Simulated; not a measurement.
**Relaxed lattice of NbAs2 against the k-mesh**

Method: DFT r2SCAN, scalar-relativistic, plane waves, PAW. Each run relaxes cell and atoms to zero pressure from this start:

```cif
data_structure
_symmetry_space_group_name_H-M 'P 1'
_symmetry_Int_Tables_number 1
_cell_length_a 4.9748
_cell_length_b 4.9748
_cell_length_c 7.7920
_cell_angle_alpha 117.550
_cell_angle_beta 117.550
_cell_angle_gamma 39.747
_cell_volume 107.36
loop_
_atom_site_label
_atom_site_type_symbol
_atom_site_fract_x
_atom_site_fract_y
_atom_site_fract_z
_atom_site_occupancy
Nb1 Nb 0.84440 0.84440 0.30440 1
Nb2 Nb 0.15560 0.15560 0.69560 1
As1 As 0.07290 0.20690 0.02570 1
As2 As 0.79310 0.92710 0.97430 1
As3 As 0.60680 0.58280 0.39280 1
As4 As 0.41720 0.39320 0.60720 1
```

| Property | Result |
| --- | --- |
| plane-wave cutoff | 500 eV |
| occupation rule | Gaussian smearing, 0.1 eV |
| spin treatment | unpolarised |

Lengths are those of the conventional cell, space group C2/m.

| k-mesh | a (Å) | b (Å) | c (Å) | β (°) | volume (Å³/atom) | gap on mesh (eV) |
| --- | --- | --- | --- | --- | --- | --- |
| 1×1×1 | 9.280 | 3.492 | 8.113 | 116.09 | 19.67 | 1.83 |
| 4×4×2 | 9.356 | 3.420 | 7.846 | 119.41 | 18.23 | metal |
| 6×6×4 | 9.372 | 3.419 | 7.840 | 119.51 | 18.22 | metal |
| 8×8×4 | 9.375 | 3.417 | 7.841 | 119.50 | 18.22 | metal |

Question: What does 2×2×1 give?

Answer: It gives:

```json
{"k-mesh": "2×2×1", "a (Å)": "9.265", "b (Å)": "3.435", "c (Å)": "7.739", "β (°)": "118.06", "volume (Å³/atom)": "18.11", "gap on mesh (eV)": "0.80"}
```

1 further run of this set didn't finish or converge.

Cost: 5 runs of about 13 core-minutes in all, on Oxide Virtual Turin-like Processor (Zen 5) (shared hosts).